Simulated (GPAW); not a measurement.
Input of a GPAW 26.7.0 run:

Contents of run.py:

```python
import json
import numpy as np
from ase.dft.bandgap import bandgap
from ase.io import read, write
from ase.units import GPa
from gpaw import GPAW, PW

atoms = read('LuP.cif')

calc = GPAW(mode=PW(800),
            xc='MGGA_X_R2SCAN+MGGA_C_R2SCAN',
            kpts={'size': (8, 8, 8), 'gamma': True},
            occupations={'name': 'fermi-dirac', 'width': 0.05},
            nbands=29,
            convergence={'density': 1e-05, 'energy': 1e-05},
            maxiter=150,
            txt='gpaw.txt')
atoms.calc = calc
energy = atoms.get_potential_energy()
forces = atoms.get_forces()
stress = atoms.get_stress()
calc.write('gs.gpw')
write('result.traj', atoms)
print(f'Energy: {energy:.6f} eV')
print('Forces (eV/A):')
print(forces.round(4))
print('Stress (GPa):', (stress / GPa).round(3))
print('Fermi level:', round(calc.get_fermi_level(), 4), 'eV')
print(f'Gap: {bandgap(calc)[0]:.4f} eV, direct: {bandgap(calc, direct=True)[0]:.4f} eV')

size = (12, 12, 12)
dense = calc.fixed_density(kpts={'size': size, 'gamma': True}, update_fermi_level=True,
                           convergence={'bands': 'CBM+2.0', 'eigenstates': 1e-7}, txt='dense.txt')
ef = dense.get_fermi_level()
index = np.round(dense.get_bz_k_points() * size).astype(int) % size
recip = 2 * np.pi * atoms.cell.reciprocal()
sheets = []
for s, e_kn in enumerate(dense.eigenvalues()):
    for n in range(e_kn.shape[1] - 2):
        if e_kn[:, n].min() < ef < e_kn[:, n].max():
            e = np.empty(size)
            e[tuple(index.T)] = e_kn[dense.get_bz_to_ibz_map(), n] - ef
            de = np.array([(np.roll(e, -1, c) - np.roll(e, 1, c)) * size[c] / 2 for c in range(3)])
            v = np.linalg.norm(np.einsum('vc,cxyz->vxyz', np.linalg.inv(recip), de), axis=0)
            w = np.exp(-(e / 0.1)**2) / (0.1 * np.pi**0.5)
            sheets.append({'spin': s, 'band': n, 'filled': (e < 0).mean(), 'dos': w.mean(), 'bottom': e.min(), 'top': e.max(),
                           'velocity': (w * v).sum() / w.sum() * 1.519267e5, 'slice': e[:, :, 0].round(3).tolist()})
            print(f'spin {s} band {n}: filled share {sheets[-1]["filled"]:.3f}, from {e.min():.3f} to {e.max():.3f} eV,',
                  f'{w.mean():.3f} states/eV, mean velocity {sheets[-1]["velocity"]:.3e} m/s')
print('Fermi level on the dense mesh:', round(ef, 4), 'eV,', len(sheets), 'sheets')
json.dump({'ef': ef, 'sheets': sheets}, open('fermi.json', 'w'))
```

LuP.cif

```cif
data_LuP
_cell_length_a 3.90585631
_cell_length_b 3.90585631
_cell_length_c 3.90585631
_cell_angle_alpha 60.00000000
_cell_angle_beta 60.00000000
_cell_angle_gamma 60.00000000
_space_group_name_H-M_alt 'P1'
_space_group_name_Hall 'P 1'
_space_group_IT_number 1
loop_
_space_group_symop_operation_xyz
'x,y,z'
loop_
_atom_site_label
_atom_site_type_symbol
_atom_site_symmetry_multiplicity
_atom_site_Wyckoff_symbol
_atom_site_fract_x
_atom_site_fract_y
_atom_site_fract_z
_atom_site_occupancy
Lu1 Lu 1 a 0.0000000000 0.0000000000 0.0000000000 1
P1 P 1 a 0.5000000000 0.5000000000 0.5000000000 1
```

Potentials or basis: GPAW PAW data sets (gpaw-data 1.2.1), pw.

Command:

```bash
$ OMP_NUM_THREADS=1 python run.py
```

Q: Estimate the band gap on the k mesh.

A: None (metal or under the smearing width).

Q: Estimate the pressure.

A: -0.1 GPa.

Caveat: one-centre terms of the f shell are cut off; the PAW data sets were made with another functional, which shifts forces and pressure a little. Spin-orbit coupling is left out, which matters for the levels of Lu.

The GPAW run behind this took 4.1 min of wall time on one thread of AMD EPYC 7B13 (Zen 3). The host was shared, so the time is rough.
